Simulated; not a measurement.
Crystal: Mg3Fe.

```
Fe Mg
1.0
     2.93339    0.00000    0.00000
     0.00000    4.66957    0.00000
     0.00000    0.00000    5.14882
Fe Mg
1 3
Direct
  0.00000 0.00000 0.15881
  0.00000 0.50000 0.85784
  0.50000 0.50000 0.32017
  0.50000 0.00000 0.66317
```

The cell comes from a database or a generator and needn't be the stable form of this composition.

```yaml
Program: an electronic-structure code
Task: relaxation of cell and atoms
Functional: PBE
Potentials_or_basis: built-in PAW
Cutoff: "420 eV (not typed: the program's choice for these potentials)"
k_mesh: 7 × 5 × 4
Occupations: fermi-dirac, width 0.05 eV
Spin: collinear spin, ferromagnetic start
Starting_moments: "[3.0, 0.0, 0.0, 0.0] μB"
Hubbard_terms: Fe d U = 6 eV
```

At the start: volume 17.63 Å³/atom.

Problem. Where does the relaxation end?

Solution. It ends after 10 steps and the volume is 20.47 Å³/atom (+16.1 %); space group Pmm2 (No. 25, to 0.05 Å); moment 3.04 μB per cell.

Step by step:
| step | energy change (eV) | largest force (eV/Å) | volume (Å³) |
| --- | --- | --- | --- |
| 1 | 0.0000 | 0.6303 | 70.53 |
| 2 | -0.3097 | 0.0869 | 80.35 |
| 3 | -0.3150 | 0.0372 | 81.49 |
| 4 | -0.3153 | 0.0349 | 81.55 |
| 5 | -0.3157 | 0.0148 | 81.79 |
| 6 | -0.3157 | 0.0007 | 81.71 |
| 7 | -0.3186 | 0.0007 | 81.71 |
| 8 | -0.3187 | 0.0005 | 81.86 |
| 9 | -0.3187 | 0.0005 | 81.86 |
| 10 | -0.3187 | 0.0005 | 81.86 |

Final structure:
```cif
data_structure
_symmetry_space_group_name_H-M 'P 1'
_symmetry_Int_Tables_number 1
_cell_length_a 3.1015
_cell_length_b 4.9260
_cell_length_c 5.3582
_cell_angle_alpha 90.000
_cell_angle_beta 90.000
_cell_angle_gamma 90.000
_cell_volume 81.86
loop_
_atom_site_label
_atom_site_type_symbol
_atom_site_fract_x
_atom_site_fract_y
_atom_site_fract_z
_atom_site_occupancy
Fe1 Fe 0.00000 0.00000 0.16760 1
Mg1 Mg 0.00000 0.50000 0.84148 1
Mg2 Mg 0.50000 0.50000 0.32557 1
Mg3 Mg 0.50000 0.00000 0.66535 1
```

Caveat: the magnetic or orbital state may not be the lowest; the volume moved by over 15 %; the plane-wave basis is chosen anew once the cell has moved, so the energies of steps on either side of that aren't comparable; the U is typed as a test and isn't derived for this compound.

Timing: the PBE+U cell relaxation behind this (4 atoms in its input) took 1.8 min of wall time on 2 threads of Arm Neoverse V1, with a peak memory of 0.52 GiB. Command: `dft run input.yaml --threads 2 --pin off --max-ram 5632MiB --backend cpu --events-out ev --progress --plain --runs-dir out`. The host was shared, so the time is rough. The program was a development build.
